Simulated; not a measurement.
## ScPd3: a fit and a missing row

ScPd3, Pm-3m, a = 3.974 Å. The structure is a COD entry; whether it is the stable form wasn't checked. The program: r2SCAN, PAW, 500 eV, Γ-centred 10×10×10 mesh on 4 atoms, Gaussian smearing 0.10 eV; no spin polarisation. Symmetry fixes shape and atoms, so the cell is only scaled; pressure is positive in compression.

| V (Å³/atom) | P (GPa) |
| --- | --- |
| 13.808 | 27.84 |
| 14.279 | 18.92 |
| 14.750 | 11.47 |
| 15.221 | 5.23 |
| 15.691 | 0.00 |
| 16.162 | -4.38 |
| 16.633 | -8.05 |
| 17.260 | ? |

Task: Take V0 = 15.691 Å³/atom, fit the third-order Birch–Murnaghan form to the other rows, and predict the missing pressure.

Result: With the Eulerian strain f = ½[(V0/V)^(2/3) − 1] and y = P/[3f(1 + 2f)^(5/2)], the form is the line y = B0 + 1.5 B0 (B0′ − 4) f. Rows (f, y): 0.04448, 168.6; 0.03244, 166.1; 0.02105, 163.8; 0.01024, 161.8; -0.00976, 157.1; -0.01906, 155.1. Means f = 0.01323, y = 162.08; Σ(Δf)² = 0.002987, ΣΔfΔy = 0.6351; the slope is their ratio. y = 159.3 + 212.6 f GPa, so B0 = 159.3 GPa and B0′ = 4 + 2 × (212.6)/(3 × 159.3) = 4.89. At V = 17.260, f = -0.03078, y = 152.76 and P = -12.03 GPa. The run gave -12.01 GPa, so the fit is 0.02 GPa too low, within twice the rms miss on the fitted rows (0.01 GPa). The form still works here, 22 % of the fitted range beyond its end.

Cost: 8 runs of about 2.6 core-minutes in all, on Arm Neoverse V2 (shared hosts).